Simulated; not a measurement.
All numbers below come from DFT PBE, scalar-relativistic, plane waves, PAW. All cells share a 420 eV cutoff and Γ-centred k meshes spaced at most about 0.3 Å⁻¹ (about 0.25 or finer for metals, 2π included). No spin polarisation.

These are static total energies at zero pressure.

Question: Order these relaxed structures of CdSe2 by energy, lowest first, with the energy over the lowest of them.
A.

```
CELL_PARAMETERS angstrom
-1.91181 1.91181 10.07187
1.91181 -1.91181 10.07187
1.91181 1.91181 -10.07187
ATOMIC_POSITIONS crystal
Cd 0.00000 0.00000 0.00000
Cd 0.75000 0.25000 0.50000
Se 0.43519 0.43519 0.00000
Se 0.18519 0.68519 0.50000
Se 0.31481 0.81481 0.50000
Se 0.56481 0.56481 0.00000
```

B.

```
CELL_PARAMETERS angstrom
2.14783 1.24005 5.13363
-2.14783 1.24005 5.13363
0.00000 -2.48011 5.13363
ATOMIC_POSITIONS crystal
Cd 0.99982 0.99982 0.99982
Se 0.24699 0.24699 0.24699
Se 0.41989 0.41989 0.41989
```

Answer: B (0 meV/atom), A (83 meV/atom). Forms: B R3m; A I4_1/amd. Counting Se atoms around Cd (those within 1.25 times the shortest such distance or 1.15 times the sum of covalent radii): B has Cd 6; A has Cd 8. A holds Se–Se pairs (shortest 2.61 Å); in B the shortest Se–Se distance is 2.66 Å, near bonding range too. Both come from invented guesses. The lowest form computed isn't among them: it has the pyrite type, space group Pa-3 (No. 205), 25.5 Å³/atom, is reached from a Materials Project cell and lies 275 meV/atom below the best shown.

No dispersion correction is applied, so the spacing and binding between layers, chains or molecules are poorly described (R3m, I4_1/amd), and this can change margins and order among such cells. Cells relaxed within their symmetry can be saddle points. Some structure types and database cells were kept out of the candidates from the start, so a known form may be missing.
